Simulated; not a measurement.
Crystal: CuO.

```xyz
4
Lattice="0.1896 -2.1723 -2.0431 -2.0197 0.1063 -1.9598 2.3832 2.2858 -4.3894" Properties=species:S:1:pos:R:3 pbc="T T T"
Cu    0.1715    0.1749   -4.1029
Cu   -1.7484   -1.9559   -4.0297
O     0.4097    0.0276   -6.3425
O     0.1667    0.0172   -2.1166
```

The cell comes from a database or a generator and needn't be the stable form of this composition.

The cell isn't the ideal one: all atoms moved at random, sigma 0.1 Å a component, cell strained at random, sigma 0.1.

Base run:

* Program: an electronic-structure code
* Functional: r2SCAN
* Potentials or basis: built-in PAW
* Cutoff: 500 eV (not typed: the program's choice for these potentials)
* k mesh: 10 × 10 × 5
* Occupations: fermi-dirac, width 0.05 eV
* Spin: no spin polarisation
* Hubbard terms: Cu d U = 8 eV

Its results: band gap on the k mesh none (metal or under the smearing width); pressure -5.6 GPa; largest force 1.619 eV/Å.

Problem. After a change of settings the same cell gave: band gap on the k mesh none (metal or under the smearing width); pressure -8.1 GPa; largest force 1.622 eV/Å. Which change was it?
A. hubbard terms from Cu d U = 8 eV to Cu d U = 3 eV
B. hubbard terms from Cu d U = 8 eV to none; hubbard projectors from ortho-atomic (the default) to none
C. hubbard terms from Cu d U = 8 eV to Cu d U = 5 eV

Solution. C.

Caveats: the run has no spin polarisation; U without spin polarisation on a metal has little footing; the PAW data sets come from PBE, with cores solved anew for the run's functional, which leaves a small shift of forces and pressure; forces of over 1 eV/Å show positions far from the minimum, so gaps and moduli don't describe the material at rest.

Wall-clock times with 4 atoms in the input: r2SCAN band structure, 56 s; r2SCAN+U band structure (7 runs), 63 to 80 s each. They ran on 2 threads of Arm Neoverse V1. Launch command: `dft run input.yaml --threads 2 --pin off --max-ram 5632MiB --backend cpu --events-out ev --progress --plain --runs-dir out`. Each time covers all that its run computed. The hosts were shared with other jobs. The program was a development build.
